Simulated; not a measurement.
# Tl (P6_3/mmc): settings compared, part 2 of 2

Earlier steps stand in the parts before.

### Step 5. Optical spectrum, PBE

File input.yaml:

```yaml
crystal:
  lattice:
    - [3.456, 0.0, 0.0]
    - [-1.728, 2.9929837955, 0.0]
    - [0.0, 0.0, 5.525]
  atoms:
    - { symbol: Tl, position: [0.6666666667, 0.3333333333, 0.75] }
    - { symbol: Tl, position: [0.3333333333, 0.6666666667, 0.25] }
hamiltonian:
  xc: pbe
  pseudopotentials: { kind: nc, accuracy: stringent, xc_functional: pbesol }
kpoints:
  mp_grid: { grid: [9, 9, 5] }
scf:
  occupations: { method: methfessel_paxton, width: 0.1 }
  n_extra_bands: 12
  mixing: { algorithm: anderson, beta: 0.05, ndim: 4 }
output:
  eigenvalues: true
  optics: { e_range: [0, 14], sigma: 0.2, nscf_kmesh: { grid: [12, 12, 7] } }
basis:
  xc_grid: 4
```

Potentials or basis: PseudoDojo stringent (PBEsol files).

Run with:

```bash
> dft run input.yaml --threads 1 --pin off --max-ram 2560MiB --backend cpu --events-out ev --progress --plain --runs-dir out
```

Log:

```text
Warning: RAYON_NUM_THREADS=1 ignored (pool sized by the plan → 1); use --threads N
scf.n_extra_bands = 12 over 21 filled bands (N_el = 42.0): the run solves 33 bands
Engine: dft, x86_64-unknown-linux-gnu
Pseudopotentials: kind: nc
Pseudopotential: Tl, nc, valence charge 21, recommended cutoff 1197.300995 eV (normal), Tl.nc.paw (PseudoDojo's, or run here from an input of PseudoDojo's; its table is named by hamiltonian.pseudopotentials.accuracy)
Functional definition: PBE
  parameter kappa = 0.804
  parameter beta = 0.06672455060314922
  exchange = pbe_x(kappa = kappa, mu = beta*pi^2/3)
  correlation = pbe_c(beta = beta)
Crystal: 2 atoms, lattice volume = 57.149 Å³
Basis set: ecut = 1197.300995 eV, 5347 PW (Γ), exchange–correlation on 160×160×256 points (64 copies of the dense FFT grid, shifted against one another)
Bands: 33, of which v1, the nominal top of the filled ones, is band 21 counted from 1 (20 counted from 0)
Symmetry: 24 space group operations
Space group: P63/mmc (ITA 194), of the structure as read, at distance tolerance 3.9e-5 Å
k-points: 36 of 405
Non-local potential: Tl, projectors of the file, l = 0: 2, l = 1: 2, l = 2: 2, l = 3: 2
Initial density: superposition of atomic densities (chi_scale 0.1, normalization cell)
Initial wavefunctions: pseudopotential atomic-orbital guess
Functional: x = pbe(κ = 0.804, μ = 0.2195149727645171), c = pbe(β = 0.06672455060314922)
SCF iter   1: F=—  HF=-10404.758414 eV  |F-HF|=—  |Δ(HF+E_count)|=         —  Δρ=1.13e-2  dr2=1.06e-1  ethr=3.10e-3  ⟨swp⟩=7.3  Hψ=6029  notcnv=0  defer=82
preconditioner: auto → Kerker (q_TF=auto, 2.592 Å⁻¹)  [metal: Δε(μ)=0.041 eV  Ē_g=19.349 eV  σ=0.100 eV  W_gap=0.33  n_scr=22 (ndim 4)  ℏωp=25.0 eV  f_vac=0.000  D(μ)=2.45/eV (n_scr^D=22)]
SCF iter   2: F=—  HF=-10404.760674 eV  |F-HF|=—  |Δ(HF+E_count)|=   2.26e-3  S|Δr|=    0.00e0  Δρ=1.08e-2  dr2=9.53e-2  ethr=2.52e-4  ⟨swp⟩=1.3  Hψ=1488  notcnv=0  defer=111  κ⁻¹=1.0e0(r=1)
SCF iter   3: F=—  HF=-10404.730061 eV  |F-HF|=—  |Δ(HF+E_count)|=   3.06e-2  S|Δr|=    0.00e0  Δρ=4.99e-3  dr2=1.28e-2  ethr=2.27e-4  ⟨swp⟩=2.0  Hψ=1327  notcnv=0  defer=111  κ⁻¹=3.2e-5(r=2)
SCF iter   4: F=—  HF=-10404.732268 eV  |F-HF|=—  |Δ(HF+E_count)|=   2.21e-3  S|Δr|=    0.00e0  Δρ=6.21e-3  dr2=1.32e-2  ethr=3.04e-5  ⟨swp⟩=2.0  Hψ=1575  notcnv=0  defer=139  κ⁻¹=2.3e-6(r=3)
SCF iter   5: F=—  HF=-10404.729816 eV  |F-HF|=—  |Δ(HF+E_count)|=   2.45e-3  S|Δr|=    0.00e0  Δρ=2.47e-3  dr2=3.62e-3  ethr=3.04e-5  ⟨swp⟩=2.0  Hψ=1680  notcnv=0  defer=139  κ⁻¹=3.1e-6(r=3)
SCF iter   6: F=—  HF=-10404.728557 eV  |F-HF|=—  |Δ(HF+E_count)|=   1.26e-3  S|Δr|=    0.00e0  Δρ=1.25e-3  dr2=7.50e-4  ethr=8.62e-6  ⟨swp⟩=2.9  Hψ=1861  notcnv=0  defer=139  κ⁻¹=1.4e-5(r=3)
SCF iter   7: F=—  HF=-10404.728539 eV  |F-HF|=—  |Δ(HF+E_count)|=   1.79e-5  S|Δr|=    0.00e0  Δρ=1.03e-3  dr2=1.58e-4  ethr=1.79e-6  ⟨swp⟩=2.1  Hψ=1408  notcnv=0  defer=139  κ⁻¹=3.6e-5(r=3)
SCF iter   8: F=—  HF=-10404.728648 eV  |F-HF|=—  |Δ(HF+E_count)|=   1.09e-4  S|Δr|=    0.00e0  Δρ=2.78e-4  dr2=9.99e-6  ethr=3.77e-7  ⟨swp⟩=2.0  Hψ=1836  notcnv=0  defer=139  κ⁻¹=1.0e-2(r=3)
SCF iter   9: F=—  HF=-10404.729010 eV  |F-HF|=—  |Δ(HF+E_count)|=   3.61e-4  S|Δr|=    0.00e0  Δρ=1.44e-4  dr2=4.07e-6  ethr=2.38e-8  ⟨swp⟩=2.9  Hψ=2079  notcnv=0  defer=154  κ⁻¹=1.8e-3(r=3)
SCF iter  10: F=—  HF=-10404.729010 eV  |F-HF|=—  |Δ(HF+E_count)|=   5.52e-7  S|Δr|=    0.00e0  Δρ=1.38e-4  dr2=3.80e-6  ethr=9.70e-9  ⟨swp⟩=1.0  Hψ=994  notcnv=0  defer=154  κ⁻¹=6.0e-5(r=3)
SCF iter  11: F=—  HF=-10404.729015 eV  |F-HF|=—  |Δ(HF+E_count)|=   4.48e-6  S|Δr|=    0.00e0  Δρ=9.65e-5  dr2=2.28e-6  ethr=9.04e-9  ⟨swp⟩=2.0  Hψ=1104  notcnv=0  defer=154  κ⁻¹=3.2e-4(r=3)
SCF iter  12: F=—  HF=-10404.729015 eV  |F-HF|=—  |Δ(HF+E_count)|=   4.02e-7  S|Δr|=    0.00e0  Δρ=8.97e-5  dr2=2.13e-6  ethr=5.44e-9  ⟨swp⟩=1.0  Hψ=994  notcnv=0  defer=154  κ⁻¹=1.8e-3(r=3)
SCF iter  13: F=—  HF=-10404.729017 eV  |F-HF|=—  |Δ(HF+E_count)|=   1.91e-6  S|Δr|=    0.00e0  Δρ=6.87e-5  dr2=1.45e-6  ethr=5.08e-9  ⟨swp⟩=2.0  Hψ=1101  notcnv=0  defer=154  κ⁻¹=7.1e-5(r=3)
SCF iter  14: F=—  HF=-10404.729017 eV  |F-HF|=—  |Δ(HF+E_count)|=   1.18e-7  S|Δr|=    0.00e0  Δρ=6.67e-5  dr2=1.31e-6  ethr=3.46e-9  ⟨swp⟩=1.0  Hψ=994  notcnv=0  defer=154  κ⁻¹=6.5e-4(r=3)
SCF iter  15: F=—  HF=-10404.729018 eV  |F-HF|=—  |Δ(HF+E_count)|=   1.11e-6  S|Δr|=    0.00e0  Δρ=6.20e-5  dr2=7.21e-7  ethr=3.11e-9  ⟨swp⟩=2.3  Hψ=1219  notcnv=0  defer=154  κ⁻¹=4.3e-4(r=3)
SCF iter  16: F=—  HF=-10404.729018 eV  |F-HF|=—  |Δ(HF+E_count)|=   1.53e-8  S|Δr|=    0.00e0  Δρ=5.81e-5  dr2=6.41e-7  ethr=1.72e-9  ⟨swp⟩=1.0  Hψ=998  notcnv=0  defer=154  κ⁻¹=4.6e-4(r=3)
SCF iter  17: F=—  HF=-10404.729018 eV  |F-HF|=—  |Δ(HF+E_count)|=   3.14e-7  S|Δr|=    0.00e0  Δρ=3.76e-5  dr2=3.90e-7  ethr=1.53e-9  ⟨swp⟩=2.0  Hψ=1674  notcnv=0  defer=154  κ⁻¹=5.6e-4(r=3)
SCF iter  18: F=—  HF=-10404.729018 eV  |F-HF|=—  |Δ(HF+E_count)|=   3.29e-8  S|Δr|=    0.00e0  Δρ=3.77e-5  dr2=3.27e-7  ethr=9.29e-10  ⟨swp⟩=1.0  Hψ=994  notcnv=0  defer=154  κ⁻¹=3.6e-3(r=3)
SCF iter  19: F=—  HF=-10404.729018 eV  |F-HF|=—  |Δ(HF+E_count)|=   1.06e-8  S|Δr|=    0.00e0  Δρ=3.60e-5  dr2=3.01e-7  ethr=7.79e-10  ⟨swp⟩=1.0  Hψ=994  notcnv=0  defer=154  κ⁻¹=2.0e-3(r=3)
SCF iter  20: F=-10404.729018 eV  HF=-10404.729018 eV  |F-HF|=5.23e-8  |Δ(HF+E_count)|=   1.97e-7  S|Δr|=    0.00e0  Δρ=1.13e-5  dr2=4.66e-8  ethr=2.38e-10  ⟨swp⟩=9.8  Hψ=6105  notcnv=0
SCF 1 converged in 20 iterations: F = -10404.729018 eV  dr2 = 4.66e-8
NSCF: frozen V_eff on 76 k-points
Optics k sum: 0 of 76 k-points
Optics k sum: 4 of 76 k-points
Optics k sum: 8 of 76 k-points
Optics k sum: 12 of 76 k-points
Optics k sum: 16 of 76 k-points
Optics k sum: 19 of 76 k-points
Optics k sum: 23 of 76 k-points
Optics k sum: 27 of 76 k-points
Optics k sum: 31 of 76 k-points
Optics k sum: 35 of 76 k-points
Optics k sum: 38 of 76 k-points
Optics k sum: 42 of 76 k-points
Optics k sum: 46 of 76 k-points
Optics k sum: 50 of 76 k-points
Optics k sum: 54 of 76 k-points
Optics k sum: 57 of 76 k-points
Optics k sum: 61 of 76 k-points
Optics k sum: 65 of 76 k-points
Optics k sum: 69 of 76 k-points
Optics k sum: 73 of 76 k-points
Optics k sum: 76 of 76 k-points
Optics k sum: 0 of 76 k-points
Optics k sum: 4 of 76 k-points
Optics k sum: 8 of 76 k-points
Optics k sum: 12 of 76 k-points
Optics k sum: 16 of 76 k-points
Optics k sum: 19 of 76 k-points
Optics k sum: 23 of 76 k-points
Optics k sum: 27 of 76 k-points
Optics k sum: 31 of 76 k-points
Optics k sum: 35 of 76 k-points
Optics k sum: 38 of 76 k-points
Optics k sum: 42 of 76 k-points
Optics k sum: 46 of 76 k-points
Optics k sum: 50 of 76 k-points
Optics k sum: 54 of 76 k-points
Optics k sum: 57 of 76 k-points
Optics k sum: 61 of 76 k-points
Optics k sum: 65 of 76 k-points
Optics k sum: 69 of 76 k-points
Optics k sum: 73 of 76 k-points
Optics k sum: 76 of 76 k-points
Optics k sum: 0 of 76 k-points
Optics k sum: 4 of 76 k-points
Optics k sum: 8 of 76 k-points
Optics k sum: 12 of 76 k-points
Optics k sum: 16 of 76 k-points
Optics k sum: 19 of 76 k-points
Optics k sum: 23 of 76 k-points
Optics k sum: 27 of 76 k-points
Optics k sum: 31 of 76 k-points
Optics k sum: 35 of 76 k-points
Optics k sum: 38 of 76 k-points
Optics k sum: 42 of 76 k-points
Optics k sum: 46 of 76 k-points
Optics k sum: 50 of 76 k-points
Optics k sum: 54 of 76 k-points
Optics k sum: 57 of 76 k-points
Optics k sum: 61 of 76 k-points
Optics k sum: 65 of 76 k-points
Optics k sum: 69 of 76 k-points
Optics k sum: 73 of 76 k-points
Optics k sum: 76 of 76 k-points
SCF converged after 20 iterations
Stability not checked: this state was not tested for a lower state beside it, because cold or Methfessel-Paxton smearing, or corrected tetrahedra, fill the levels in a way that the test cannot read (fill_not_monotonic; see scf.lower_state_search)
Free energy (F): -10404.729018 eV
Harris-Foulkes:  -10404.729018 eV  (|F-HF|=5.23e-8)
Internal energy: -10404.727276 eV  (E = F + TS)
E sigma→0 (E₀):  -10404.728582 eV
Entropy (-TS):   -0.001743 eV (-0.871 meV/atom)
Fermi energy:    13.203840 eV
--- Per-component energies (eV) ---
  E_band       = -1071.327436
  E_kinetic    = 2898.320303
  E_local      = -8814.464901  (includes V_loc(G=0)·N_el)
  E_nonlocal   = 748.238131
  E_hartree    = 2638.968574
  E_xc         = -1877.119072
  E_vxc        = -1181.349944  (∫ρ·V_xc dr)
  E_ewald      = -5998.670310
  E_smearing   = -0.001743  (= −TS)
  E_closure    = 0.000000  (closes the sum)
  Σ components = -10404.729018   (vs F -10404.729018, Δ=0.00e0)
--- Band table (eV; the first three rows and the last of 36) ---
  k-point 0: bands = ["-113.7868", "-113.7866", "-58.8017", "-58.7976", "-58.7976", "-58.7959", "-58.7959", "-58.7929", "1.4237", "1.6529", "1.6720", "1.6720", "1.7255", "1.7255", "1.7885", "1.7885", "2.1257", "2.1257", "3.1705", "8.1007", "10.3854", "21.1990", "21.1990", "23.2753", "23.2753", "23.5220", "24.0369", "24.1370", "26.2119", "27.9347", "27.9347", "28.0301", "28.0301"]
  k-point 1: bands = ["-113.7868", "-113.7866", "-58.8009", "-58.7974", "-58.7974", "-58.7961", "-58.7961", "-58.7937", "1.4516", "1.6418", "1.6418", "1.6440", "1.7034", "1.7034", "1.8563", "1.8563", "2.1107", "2.1107", "3.3917", "6.8223", "12.0985", "21.3730", "21.3730", "21.7572", "23.0677", "23.0677", "23.5558", "23.9793", "26.0705", "27.0618", "27.4259", "27.4259", "27.5584"]
  k-point 2: bands = ["-113.7867", "-113.7867", "-58.7987", "-58.7970", "-58.7970", "-58.7965", "-58.7965", "-58.7959", "1.5219", "1.5991", "1.6296", "1.6296", "1.6583", "1.6583", "1.9665", "1.9665", "2.0585", "2.0585", "4.0813", "5.2486", "14.9691", "18.2623", "21.8572", "21.8572", "22.5117", "22.5117", "23.6566", "23.8262", "25.9846", "26.2674", "26.9918", "26.9918", "27.0930"]
  k-point 35: bands = ["-113.7866", "-113.7866", "-58.8018", "-58.8018", "-58.8010", "-58.8003", "-58.7957", "-58.7957", "1.5078", "1.5078", "1.6247", "1.7975", "1.8392", "1.8392", "1.8933", "1.8999", "2.1323", "2.1323", "9.0641", "9.0641", "12.4903", "12.4903", "12.9190", "14.0232", "20.3646", "20.3646", "22.9060", "25.4598", "25.4598", "25.4695", "29.5372", "29.5372", "29.9431"]
```

Wall time 56 s (1 thread of AMD EPYC 9B45 (Zen 5), shared host); peak memory 1.4 GiB.

What came out:

```
Free energy            : -10404.7290 eV
Band gap on the k mesh : none (metal or under the smearing width)
```

Dielectric function (mean over the directions given):
| energy (eV) | real part | imaginary part |
| --- | --- | --- |
| 0.60 | -137.06 | 32.71 |
| 1.00 | -39.63 | 35.91 |
| 1.50 | -26.38 | 39.35 |
| 1.90 | -27.62 | 23.27 |
| 2.40 | -21.94 | 14.09 |
| 2.90 | -15.66 | 5.88 |
| 3.30 | -10.94 | 3.17 |
| 3.80 | -6.11 | 2.57 |
| 4.20 | -4.39 | 3.63 |
| 4.70 | -4.25 | 3.71 |
| 5.20 | -3.91 | 3.19 |
| 5.60 | -3.50 | 2.56 |
| 6.10 | -3.03 | 2.00 |
| 6.60 | -2.49 | 1.65 |
| 7.00 | -2.18 | 1.36 |
| 7.50 | -1.74 | 1.08 |
| 7.90 | -1.44 | 0.95 |
| 8.40 | -1.18 | 0.77 |
| 8.90 | -0.87 | 0.57 |
| 9.30 | -0.60 | 0.47 |
| 9.80 | -0.31 | 0.40 |
| 10.30 | -0.02 | 0.35 |
| 10.70 | 0.25 | 0.33 |
| 11.20 | 0.71 | 0.64 |
| 11.60 | 0.58 | 0.98 |
| 12.10 | 0.35 | 0.98 |
| 12.60 | 0.35 | 0.94 |
| 13.00 | 0.30 | 0.87 |
| 13.50 | 0.38 | 0.78 |
| 14.00 | 0.43 | 0.80 |

Caveat: spectra need much finer meshes, so this one isn't converged; independent-particle spectra lack excitons; the intraband (Drude) part of a metal's response may be missing; the potentials were made for another functional, which shifts forces and pressure.

### Step 6. Summary

```tsv
task	level	potentials or basis	spin	k mesh	cutoff (eV)	smearing	broadening	other keys	gap on the mesh (eV)	pressure (GPa)
density of states	B3LYP5+D4	built-in PAW	SOC, no magnetisation	6 × 6 × 4	420	gaussian 0.1 eV	-	hamiltonian.pseudopotentials = kind paw_fr; …	none	1.4
density of states	r2SCAN+rVV10	built-in PAW earlier set	off	9 × 9 × 5	550	methfessel-paxton 0.05 eV	-	-	none	0.9
optical spectrum	PBE	PseudoDojo stringent (PBEsol files)	off	9 × 9 × 5	1197	methfessel-paxton 0.1 eV	0.2 eV	basis.xc_grid = 4; scf.mixing.algorithm = anderson; …	none	-
```

Alike in all rows: cell as given.

Caveats: pairwise dispersion overbinds metals, which lowers pressure and volume (some runs); the PAW data sets come from PBE, with cores solved anew for the run's functional, which leaves a small shift of forces and pressure (some runs); the thresholds are loose for stress (some runs); spectra need much finer meshes, so this one isn't converged (some runs); independent-particle spectra lack excitons (some runs); the intraband (Drude) part of a metal's response may be missing (some runs); the potentials were made for another functional, which shifts forces and pressure (some runs).

Absolute energies hang on the potentials; compare differences alone.
